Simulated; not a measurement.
# K3NbHOF7: core levels, part 2 of 3

Wanted: core-level energies of K3NbHOF7, as photoemission would probe them. The cell is an entry of the Crystallography Open Database (COD). Planned: a relaxation, then the dielectric response, then core holes.

DFT, PBE, plane-wave PAW, default files, scalar-relativistic. The steps go on from the part before.

## 3. Response to an electric field

input.yaml

```yaml
crystal:
  lattice:
    - [4.42, -7.025, 0.0]
    - [4.42, 7.025, 0.0]
    - [-0.4086323608, 0.0, 6.8177649999]
  atoms:
    - { symbol: K, position: [0.8736191468, 0.6730759417, 0.7794118298] }
    - { symbol: K, position: [0.3269240583, 0.1263808532, 0.7205881702] }
    - { symbol: K, position: [0.1263808532, 0.3269240583, 0.2205881702] }
    - { symbol: K, position: [0.6730759417, 0.8736191468, 0.2794118298] }
    - { symbol: K, position: [0.6555439873, 0.3444560127, 0.25] }
    - { symbol: K, position: [0.3444560127, 0.6555439873, 0.75] }
    - { symbol: Nb, position: [0.1670160025, 0.8329839975, 0.25] }
    - { symbol: Nb, position: [0.8329839975, 0.1670160025, 0.75] }
    - { symbol: H, position: [0.5, 0.5, 0.0] }
    - { symbol: H, position: [0.5, 0.5, 0.5] }
    - { symbol: O, position: [0.0420796402, 0.9579203598, 0.25] }
    - { symbol: O, position: [0.9579203598, 0.0420796402, 0.75] }
    - { symbol: F, position: [0.6435779065, 0.6030022767, 0.4793517357] }
    - { symbol: F, position: [0.3969977233, 0.3564220935, 0.0206482643] }
    - { symbol: F, position: [0.3564220935, 0.3969977233, 0.5206482643] }
    - { symbol: F, position: [0.6030022767, 0.6435779065, 0.9793517357] }
    - { symbol: F, position: [0.3163120753, 0.6836879247, 0.25] }
    - { symbol: F, position: [0.6836879247, 0.3163120753, 0.75] }
    - { symbol: F, position: [0.1418102808, 0.7763730593, 0.5301520366] }
    - { symbol: F, position: [0.2236269407, 0.8581897192, 0.9698479634] }
    - { symbol: F, position: [0.8581897192, 0.2236269407, 0.4698479634] }
    - { symbol: F, position: [0.7763730593, 0.1418102808, 0.0301520366] }
    - { symbol: F, position: [0.966763423, 0.5993237892, 0.1754987096] }
    - { symbol: F, position: [0.4006762108, 0.033236577, 0.3245012904] }
    - { symbol: F, position: [0.033236577, 0.4006762108, 0.8245012904] }
    - { symbol: F, position: [0.5993237892, 0.966763423, 0.6754987096] }
kpoints:
  mp_grid: { grid: [3, 3, 3] }
scf:
  occupations: { method: fixed }
hamiltonian:
  xc: pbe
  pseudopotentials: { kind: paw }
output:
  forces: true
dielectric:
  field_mesh: kpoints
```

Launch:

```console
$ dft run input.yaml --threads 4 --pin off --max-ram 8192MiB --backend cpu --events-out ev --progress --plain --runs-dir out
```

Standard output:

```text
Warning: RAYON_NUM_THREADS=4 ignored (pool sized by the plan → 4); use --threads N
Engine: dft, x86_64-unknown-linux-gnu
Pseudopotentials: kind: paw
Pseudopotential: K, paw, valence charge 9, recommended cutoff 420 eV (normal), K.paw
Pseudopotential: Nb, paw, valence charge 13, recommended cutoff 420 eV (normal), Nb.paw
Pseudopotential: H, paw, valence charge 1, recommended cutoff 420 eV (normal), H.paw
Pseudopotential: O, paw, valence charge 6, recommended cutoff 420 eV (normal), O.paw
Pseudopotential: F, paw, valence charge 7, recommended cutoff 420 eV (normal), F.paw
Functional definition: PBE
  parameter kappa = 0.804
  parameter beta = 0.06672455060314922
  exchange = pbe_x(kappa = kappa, mu = beta*pi^2/3)
  correlation = pbe_c(beta = beta)
Crystal: 26 atoms, lattice volume = 423.390 Å³
Basis set: ecut = 420 eV, 8253 PW (Γ), exchange–correlation on 120×120×96 points (8 copies of the dense FFT grid, shifted against one another)
Bands: 122, of which v1, the nominal top of the filled ones, is band 96 counted from 1 (95 counted from 0)
Symmetry: 4 space group operations
k-points: 14 of 27 (irreducible under 1 space group operation, time reversal used)
Non-local potential: K, projectors of the file, l = 0: 3, l = 1: 2, l = 2: 2
Non-local potential: Nb, projectors of the file, l = 0: 3, l = 1: 2, l = 2: 2, l = 3: 1
Non-local potential: H, projectors of the file, l = 0: 2, l = 1: 1
Non-local potential: O, projectors of the file, l = 0: 2, l = 1: 2, l = 2: 1
Non-local potential: F, projectors of the file, l = 0: 2, l = 1: 2, l = 2: 1
PAW form: soft (Blöchl's): semilocal exchange-correlation on the pseudo side does not see the compensation charge
PAW one-centre angular grid: K, 110 points (default); XC on 64 Gauss nodes
PAW one-centre angular grid: Nb, 590 points (default); XC on 64 Gauss nodes
PAW one-centre angular grid: H, 110 points (default); XC on 64 Gauss nodes
PAW one-centre angular grid: O, 110 points (default); XC on 64 Gauss nodes
PAW one-centre angular grid: F, 110 points (default); XC on 64 Gauss nodes
Initial density: superposition of atomic densities (neutral atoms: chi_scale 0, normalization atom), corrected by the library's trained network
Initial wavefunctions: pseudopotential atomic-orbital guess
Functional: x = pbe(κ = 0.804, μ = 0.2195149727645171), c = pbe(β = 0.06672455060314922)
SCF iter   1: F=—  HF=-30843.997636 eV  |F-HF|=—  |Δ(HF+E_count)|=         —  Δρ=2.24e-3  dr2=2.90e-2  ethr=1.77e-3  ⟨swp⟩=4.0  Hψ=5816  notcnv=0  defer=335
preconditioner: auto → Resta (q_TF=auto, 2.391 Å⁻¹)  ε∞=3.0  [insulator: Δε(μ)=4.416 eV  Ē_g=17.016 eV  n_scr=92 (ndim 8)  ℏωp=23.9 eV  f_vac=0.188  ε∞_Penn≈3.0]
SCF iter   2: F=—  HF=-30843.995936 eV  |F-HF|=—  |Δ(HF+E_count)|=   1.70e-3  Δρ=1.30e-3  dr2=8.83e-3  ethr=1.51e-5  ⟨swp⟩=2.1  Hψ=3090  notcnv=0  defer=336
SCF iter   3: F=—  HF=-30843.995233 eV  |F-HF|=—  |Δ(HF+E_count)|=   7.03e-4  Δρ=8.03e-4  dr2=4.77e-3  ethr=4.60e-6  ⟨swp⟩=2.0  Hψ=2409  notcnv=0  defer=336
SCF iter   4: F=—  HF=-30843.994443 eV  |F-HF|=—  |Δ(HF+E_count)|=   7.90e-4  Δρ=4.09e-4  dr2=9.49e-4  ethr=2.49e-6  ⟨swp⟩=2.0  Hψ=2381  notcnv=0  defer=336
SCF iter   5: F=—  HF=-30843.994241 eV  |F-HF|=—  |Δ(HF+E_count)|=   2.02e-4  Δρ=1.61e-4  dr2=1.43e-4  ethr=4.94e-7  ⟨swp⟩=2.1  Hψ=2382  notcnv=0  defer=280
SCF iter   6: F=—  HF=-30843.994231 eV  |F-HF|=—  |Δ(HF+E_count)|=   9.67e-6  Δρ=6.47e-5  dr2=1.28e-5  ethr=7.44e-8  ⟨swp⟩=2.0  Hψ=2124  notcnv=0  defer=279
SCF iter   7: F=—  HF=-30843.993793 eV  |F-HF|=—  |Δ(HF+E_count)|=   4.38e-4  Δρ=2.85e-5  dr2=2.07e-6  ethr=6.64e-9  ⟨swp⟩=2.0  Hψ=2546  notcnv=0  defer=279
SCF iter   8: F=—  HF=-30843.993794 eV  |F-HF|=—  |Δ(HF+E_count)|=   6.65e-7  Δρ=7.33e-6  dr2=1.74e-7  ethr=1.08e-9  ⟨swp⟩=3.0  Hψ=2764  notcnv=0  defer=279
SCF iter   9: F=—  HF=-30843.993794 eV  |F-HF|=—  |Δ(HF+E_count)|=   1.61e-7  Δρ=3.25e-6  dr2=3.18e-8  ethr=9.09e-11  ⟨swp⟩=2.9  Hψ=2674  notcnv=0  defer=279
SCF iter  10: F=—  HF=-30843.993794 eV  |F-HF|=—  |Δ(HF+E_count)|=   1.11e-8  Δρ=1.80e-6  dr2=8.90e-9  ethr=1.66e-11  ⟨swp⟩=2.1  Hψ=2582  notcnv=0  defer=279
SCF iter  11: F=—  HF=-30843.993794 eV  |F-HF|=—  |Δ(HF+E_count)|=   1.27e-9  Δρ=3.47e-7  dr2=4.89e-10  ethr=4.63e-12  ⟨swp⟩=2.1  Hψ=2558  notcnv=0  defer=279
SCF iter  12: F=—  HF=-30843.993794 eV  |F-HF|=—  |Δ(HF+E_count)|=  7.20e-10  Δρ=3.01e-7  dr2=3.59e-10  ethr=1.00e-12  ⟨swp⟩=14.4  Hψ=10191  notcnv=0
SCF iter  13: F=-30843.993794 eV  HF=-30843.993794 eV  |F-HF|=2.91e-11  |Δ(HF+E_count)|=    0.00e0  Δρ=1.05e-7  dr2=5.04e-11  ethr=1.00e-12  ⟨swp⟩=3.9  Hψ=5587  notcnv=0
SCF 1 converged in 13 iterations: F = -30843.993794 eV  dr2 = 5.04e-11
NSCF: frozen V_eff on 10 k-points
DFPT response loops at Γ: preconditioner auto → none (the input reference at scf.mixing.eps_inf says where Resta's filter doesn't serve); β = 0.50; Broyden in place of MSR1
SCF converged after 13 iterations
Free energy (F): -30843.993794 eV
Harris-Foulkes:  -30843.993794 eV  (|F-HF|=2.91e-11)
Internal energy: -30843.993794 eV  (E = F + TS)
E sigma→0 (E₀):  -30843.993794 eV
Fermi energy:    1.356931 eV
--- Per-component energies (eV) ---
  E_band       = -1797.357501
  E_kinetic    = 5582.534510
  E_local      = -16541.128917  (includes V_loc(G=0)·N_el)
  E_nonlocal   = 1429.964950
  E_hartree    = 6087.205807
  E_xc         = -2449.326076
  E_vxc        = -3063.596214  (∫ρ·V_xc dr)
  E_paw        = -13957.416926  (= ΣΔE_a)
  E_vpaw       = -1379.575463  (= ΣTr[D̂ρ^β])
  E_aug_tail   = 0.031992  (compensation charges beyond the density's cutoff)
  E_ewald      = -10995.859134
  E_smearing   = -0.000000  (= −TS)
  E_closure    = 0.000000  (closes the sum)
  Σ components = -30843.993794   (vs F -30843.993794, Δ=0.00e0)
--- Forces (eV/Å), atoms counted from 1 ---
  atom   1  K      0.00114864     0.00037725    -0.00023886
  atom   2  K     -0.00114864     0.00037725     0.00023886
  atom   3  K     -0.00114864    -0.00037725     0.00023886
  atom   4  K      0.00114864    -0.00037725    -0.00023886
  atom   5  K      0.00000000    -0.00033292     0.00000000
  atom   6  K     -0.00000000     0.00033292     0.00000000
  atom   7  Nb     0.00000000     0.00848097     0.00000000
  atom   8  Nb    -0.00000000    -0.00848097     0.00000000
  atom   9  H     -0.00000000    -0.00000000    -0.00000000
  atom  10  H      0.00000000    -0.00000000     0.00000000
  atom  11  O      0.00000000    -0.00642416     0.00000000
  atom  12  O     -0.00000000     0.00642416     0.00000000
  atom  13  F     -0.00079455     0.00053453     0.00019999
  atom  14  F      0.00079455     0.00053453    -0.00019999
  atom  15  F      0.00079455    -0.00053453    -0.00019999
  atom  16  F     -0.00079455    -0.00053453     0.00019999
  atom  17  F      0.00000000     0.00011853     0.00000000
  atom  18  F     -0.00000000    -0.00011853     0.00000000
  atom  19  F     -0.00009382    -0.00128304    -0.00136181
  atom  20  F      0.00009382    -0.00128304     0.00136181
  atom  21  F      0.00009382     0.00128304     0.00136181
  atom  22  F     -0.00009382     0.00128304    -0.00136181
  atom  23  F     -0.00091512    -0.00103856     0.00031269
  atom  24  F      0.00091512    -0.00103856    -0.00031269
  atom  25  F      0.00091512     0.00103856    -0.00031269
  atom  26  F     -0.00091512     0.00103856     0.00031269
  max |Σ_I F_I| component: 4.34e-19 eV/Å
--- Band table (eV; the first three rows and the last of 14) ---
  k-point 0: bands = ["-52.5090", "-52.5090", "-28.8650", "-28.8643", "-28.8340", "-28.8339", "-28.7669", "-28.7666", "-24.9114", "-24.9078", "-24.6790", "-24.6700", "-24.6685", "-24.6609", "-19.7497", "-19.7346", "-19.6804", "-19.6625", "-19.6503", "-19.6394", "-19.1358", "-19.1330", "-19.1083", "-19.0633", "-18.4991", "-18.4825", "-18.2006", "-18.2005", "-13.0575", "-13.0066", "-8.4758", "-8.4675", "-8.4465", "-8.4277", "-8.4102", "-8.4099", "-8.2322", "-8.2256", "-8.2200", "-8.2085", "-8.2071", "-8.2044", "-8.1946", "-8.1927", "-8.1443", "-8.1424", "-8.1373", "-8.1123", "-3.7725", "-3.7313", "-2.8298", "-2.7841", "-2.4683", "-2.4233", "-2.1192", "-1.9279", "-1.7485", "-1.7296", "-1.7077", "-1.6194", "-1.3433", "-1.2199", "-1.1077", "-1.0087", "-0.9599", "-0.8620", "-0.7311", "-0.7277", "-0.6476", "-0.5827", "-0.5588", "-0.5472", "-0.4830", "-0.4487", "-0.3755", "-0.2463", "-0.2025", "-0.1982", "-0.0750", "0.0649", "0.2798", "0.2807", "0.2828", "0.3614", "0.4211", "0.5621", "0.6224", "0.6302", "0.7128", "0.7184", "0.9972", "1.0894", "1.1113", "1.2409", "1.2866", "1.3569", "5.7488", "5.7814", "6.8149", "6.8752", "6.9204", "7.0147", "7.8354", "8.9428", "9.1904", "9.8205", "10.3134", "10.5234", "10.8434", "10.8673", "10.9319", "11.1253", "11.4131", "11.4360", "11.5486", "11.6525", "11.6595", "11.7276", "11.8391", "12.0997", "12.1874", "12.2148"]
  k-point 1: bands = ["-52.5090", "-52.5090", "-28.8649", "-28.8646", "-28.8342", "-28.8342", "-28.7669", "-28.7667", "-24.9101", "-24.9083", "-24.6765", "-24.6720", "-24.6667", "-24.6628", "-19.7215", "-19.7137", "-19.6710", "-19.6551", "-19.6540", "-19.6453", "-19.1683", "-19.1666", "-19.0969", "-19.0743", "-18.4949", "-18.4866", "-18.2006", "-18.2006", "-13.0449", "-13.0195", "-8.4636", "-8.4623", "-8.4443", "-8.4322", "-8.4091", "-8.4091", "-8.2287", "-8.2213", "-8.2185", "-8.2153", "-8.2086", "-8.1977", "-8.1956", "-8.1947", "-8.1394", "-8.1393", "-8.1343", "-8.1221", "-3.7637", "-3.7430", "-2.7283", "-2.7126", "-2.3786", "-2.3662", "-2.0953", "-2.0205", "-1.7432", "-1.7168", "-1.7045", "-1.6987", "-1.2861", "-1.2350", "-1.1055", "-1.0960", "-1.0073", "-0.9584", "-0.8186", "-0.6923", "-0.6784", "-0.6086", "-0.5917", "-0.5541", "-0.5125", "-0.4268", "-0.2687", "-0.2183", "-0.1788", "-0.1546", "-0.1106", "-0.0514", "0.2726", "0.2750", "0.3364", "0.3948", "0.4009", "0.5022", "0.6260", "0.6335", "0.6844", "0.6913", "1.0358", "1.0940", "1.1054", "1.1536", "1.3175", "1.3468", "5.7607", "5.7778", "6.8333", "6.8806", "6.9098", "6.9361", "8.4135", "9.0931", "9.3030", "9.8209", "10.1224", "10.2915", "10.7615", "10.8673", "11.0963", "11.2050", "11.2077", "11.4524", "11.6206", "11.6764", "11.7884", "11.8050", "11.9234", "12.1394", "12.1505", "12.2298"]
  k-point 2: bands = ["-52.5090", "-52.5090", "-28.8649", "-28.8645", "-28.8340", "-28.8339", "-28.7669", "-28.7667", "-24.9106", "-24.9077", "-24.6775", "-24.6704", "-24.6688", "-24.6620", "-19.7454", "-19.7375", "-19.6770", "-19.6685", "-19.6579", "-19.6492", "-19.1350", "-19.1337", "-19.0865", "-19.0645", "-18.4993", "-18.4825", "-18.2012", "-18.2008", "-13.0551", "-13.0046", "-8.4729", "-8.4656", "-8.4546", "-8.4320", "-8.4184", "-8.4113", "-8.2385", "-8.2214", "-8.2194", "-8.2134", "-8.2120", "-8.1996", "-8.1975", "-8.1840", "-8.1722", "-8.1596", "-8.1161", "-8.1014", "-3.7759", "-3.7318", "-2.7861", "-2.7639", "-2.4051", "-2.3815", "-2.0756", "-1.9900", "-1.7380", "-1.7184", "-1.7014", "-1.6268", "-1.3266", "-1.2276", "-1.1080", "-1.0261", "-0.9598", "-0.8795", "-0.7853", "-0.6783", "-0.6525", "-0.6464", "-0.6093", "-0.5307", "-0.4881", "-0.4418", "-0.3668", "-0.2341", "-0.1913", "-0.1617", "-0.0920", "0.0634", "0.2743", "0.2800", "0.2982", "0.3686", "0.4168", "0.5598", "0.5990", "0.6136", "0.6971", "0.7060", "1.0021", "1.0556", "1.0954", "1.2406", "1.2762", "1.3206", "5.7631", "5.7805", "6.8194", "6.8743", "6.9234", "7.0140", "8.3036", "8.9830", "9.2044", "9.5436", "9.8137", "10.3772", "10.6333", "10.9512", "11.1183", "11.2688", "11.4502", "11.4839", "11.5882", "11.7492", "11.7559", "11.9294", "11.9729", "12.0526", "12.1952", "12.2766"]
  k-point 13: bands = ["-52.5090", "-52.5090", "-28.8649", "-28.8646", "-28.8342", "-28.8342", "-28.7668", "-28.7667", "-24.9095", "-24.9083", "-24.6767", "-24.6722", "-24.6669", "-24.6626", "-19.7219", "-19.7121", "-19.6703", "-19.6590", "-19.6530", "-19.6441", "-19.1682", "-19.1670", "-19.0968", "-19.0740", "-18.4951", "-18.4868", "-18.2017", "-18.2015", "-13.0403", "-13.0152", "-8.4591", "-8.4556", "-8.4418", "-8.4339", "-8.4120", "-8.4098", "-8.2326", "-8.2251", "-8.2214", "-8.2172", "-8.2093", "-8.2011", "-8.1984", "-8.1872", "-8.1492", "-8.1462", "-8.1364", "-8.1233", "-3.7652", "-3.7436", "-2.7279", "-2.7129", "-2.3794", "-2.3576", "-2.0912", "-2.0089", "-1.7372", "-1.7112", "-1.6715", "-1.6666", "-1.2818", "-1.2431", "-1.1104", "-1.0837", "-1.0001", "-0.9595", "-0.7885", "-0.6828", "-0.6762", "-0.6102", "-0.5898", "-0.5687", "-0.4779", "-0.4563", "-0.2392", "-0.2116", "-0.1875", "-0.1590", "-0.1327", "-0.0364", "0.2691", "0.2761", "0.3411", "0.3878", "0.4052", "0.4875", "0.5954", "0.6093", "0.6759", "0.6992", "1.0357", "1.0639", "1.0873", "1.1544", "1.2625", "1.2896", "5.7580", "5.7799", "6.8388", "6.9094", "6.9378", "6.9426", "8.7962", "9.1353", "9.3104", "9.6414", "10.1297", "10.4605", "10.5582", "10.8381", "10.9479", "11.2042", "11.2841", "11.3563", "11.5769", "11.7050", "11.7704", "11.8587", "11.9637", "12.0465", "12.0853", "12.1404"]
--- Dielectric response (ions clamped): 3 representative field directions + reference, on 14 of 27 k-points (Σ response iterations 33) ---
  k mesh reduced under 1 symmetry operation, with k and −k counted as one. Each operation leaves every solved perturbation unchanged. A smaller set is not considered because the run solves the response to a homogeneous field
  ε∞ (high-frequency dielectric tensor):
        2.104670    -0.000000     0.009215
        0.000000     2.191833     0.000000
        0.009215    -0.000000     2.058161
  Born effective charges Z* (e; rows j = field, columns β = displacement):
    site 0:
         1.22757    0.00607    0.02210
         0.15477    1.20820   -0.03416
        -0.00433   -0.00120    1.18676
    site 1:
         1.22757   -0.00607    0.02210
        -0.15477    1.20820    0.03416
        -0.00433    0.00120    1.18676
    site 2:
         1.22757    0.00607    0.02210
         0.15477    1.20820   -0.03416
        -0.00433   -0.00120    1.18676
    site 3:
         1.22757   -0.00607    0.02210
        -0.15477    1.20820    0.03416
        -0.00433    0.00120    1.18676
    site 4:
         1.29434   -0.00000   -0.05198
         0.00000    1.22573    0.00000
         0.03888    0.00000    1.19007
    site 5:
         1.29434   -0.00000   -0.05198
         0.00000    1.22573    0.00000
         0.03888    0.00000    1.19007
    site 6:
         4.31701   -0.00000    0.13968
         0.00000    4.59339    0.00000
         0.08014    0.00000    4.41108
    site 7:
         4.31701   -0.00000    0.13968
         0.00000    4.59339    0.00000
         0.08014    0.00000    4.41108
    site 8:
         1.88515    0.40396   -0.20397
         0.40729    0.48181   -0.03199
        -0.20119   -0.05573    0.36127
    site 9:
         1.88515   -0.40396   -0.20397
        -0.40729    0.48181    0.03199
        -0.20119    0.05573    0.36127
    site 10:
        -0.85425   -0.00000   -0.00033
         0.00000   -2.48581   -0.00000
        -0.00387    0.00000   -0.79637
    site 11:
        -0.85425   -0.00000   -0.00033
         0.00000   -2.48581    0.00000
        -0.00387    0.00000   -0.79637
    site 12:
        -1.49666    0.14839    0.07495
         0.14856   -0.84945   -0.00360
         0.07474   -0.01084   -0.78083
    site 13:
        -1.49666   -0.14839    0.07495
        -0.14856   -0.84945    0.00360
         0.07474    0.01084   -0.78083
    site 14:
        -1.49666    0.14839    0.07495
         0.14856   -0.84945   -0.00360
         0.07474   -0.01084   -0.78083
    site 15:
        -1.49666   -0.14839    0.07495
        -0.14856   -0.84945    0.00360
         0.07474    0.01084   -0.78083
    site 16:
        -0.86345   -0.00000   -0.03971
         0.00000   -1.98672   -0.00000
        -0.02113    0.00000   -0.74040
    site 17:
        -0.86345   -0.00000   -0.03971
         0.00000   -1.98672   -0.00000
        -0.02113    0.00000   -0.74040
    site 18:
        -0.75013   -0.02549    0.28521
        -0.03773   -0.65877    0.17271
         0.28590    0.17390   -1.87726
    site 19:
        -0.75013    0.02549    0.28521
         0.03773   -0.65877   -0.17271
         0.28590   -0.17390   -1.87726
    site 20:
        -0.75013   -0.02549    0.28521
        -0.03773   -0.65877    0.17271
         0.28590    0.17390   -1.87726
    site 21:
        -0.75013    0.02549    0.28521
         0.03773   -0.65877   -0.17271
         0.28590   -0.17390   -1.87726
    site 22:
        -1.87018   -0.17310   -0.30411
        -0.26048   -0.61417   -0.04895
        -0.30274   -0.02902   -0.74150
    site 23:
        -1.87018    0.17310   -0.30411
         0.26048   -0.61417    0.04895
        -0.30274    0.02902   -0.74150
    site 24:
        -1.87018   -0.17310   -0.30411
        -0.26048   -0.61417   -0.04895
        -0.30274   -0.02902   -0.74150
    site 25:
        -1.87018    0.17310   -0.30411
         0.26048   -0.61417    0.04895
        -0.30274    0.02902   -0.74150
  Z* charge neutrality: 4.391e-5 e pre-enforcement
  k-mesh period / interband length: 20.5 Å / 0.95 Å = 21.61 at k = (0.0000, 0.0000, 0.0000), direct gap 4.392 eV — 14 or more, which is no proof of convergence
```

Run time: 4.5 min. Hardware: 4 threads of Intel Xeon at 2.70GHz, shared host; peak memory 3.3 GiB.

Principal values of ε∞: 2.06, 2.11, 2.19; mean 2.12.

```
element           atoms  principal values of Z* (e)   mean
      K      1, 2, 3, 4         +1.13, +1.19, +1.30  +1.21
      K            5, 6         +1.19, +1.23, +1.29  +1.24
     Nb            7, 8         +4.24, +4.48, +4.59  +4.44
      H           9, 10         +0.33, +0.38, +2.02  +0.91
      O          11, 12         -2.49, -0.85, -0.80  -1.38
      F  13, 14, 15, 16         -1.54, -0.82, -0.77  -1.04
      F          17, 18         -1.99, -0.87, -0.73  -1.20
      F  19, 20, 21, 22         -1.97, -0.68, -0.63  -1.09
      F  23, 24, 25, 26         -1.98, -0.67, -0.58  -1.08
```

(Continued in part 3 of 3.)
